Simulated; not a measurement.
Crystal: SnP.

```
CELL_PARAMETERS angstrom
0.00000 2.77934 2.77934
2.77934 0.00000 2.77934
2.77934 2.77934 0.00000
ATOMIC_POSITIONS crystal
Sn 0.50000 0.50000 0.50000
P 0.00000 0.00000 0.00000
```

The cell comes from a database or a generator and needn't be the stable form of this composition.

```yaml
Program: an electronic-structure code
Task: single point
Functional: PBE
Potentials_or_basis: built-in PAW
Cutoff: "420 eV (not typed: the program's choice for these potentials)"
k_mesh: 8 × 8 × 8
Occupations: fermi-dirac, width 0.05 eV
Spin: no spin polarisation
```

On this cell: pressure 1.3 GPa; largest force zero by symmetry; band gap on the k mesh none (metal or under the smearing width).

The same run follows on a disturbed copy (atoms moved at random, drawn with an rms of 0.05 Å):

```
Sn P
1.0
     0.00000    2.77934    2.77934
     2.77934    0.00000    2.77934
     2.77934    2.77934    0.00000
Sn P
1 1
Direct
  0.50049 0.49695 0.49559
  0.98547 0.02026 0.00592
```

Problem. What does the disturbed cell give?

Solution. The energy (extrapolated to zero smearing) moves by +3.8 meV/atom; pressure 1.6 GPa; largest force 0.164 eV/Å; band gap on the k mesh none (metal or under the smearing width).

Forces in eV/Å, atoms in the order of the input:
```
Sn   0.159 -0.019  0.034
P   -0.159  0.019 -0.034
```

Stress tensor (GPa, compression positive):
```
 2.35 -0.03  0.05
-0.03  1.21 -0.01
 0.05 -0.01  1.26
```

Timing: of two timed runs behind this (PBE single point; inputs of 2 atoms), the shorter took 2.2 s of wall time and the longer 16 s, on one thread of Intel Xeon at 2.3 GHz. Launch command: `dft run input.yaml --threads 1 --pin off --max-ram 3584MiB --backend cpu --events-out ev --progress --plain --runs-dir out`. The hosts were shared with other jobs. The program was a development build.
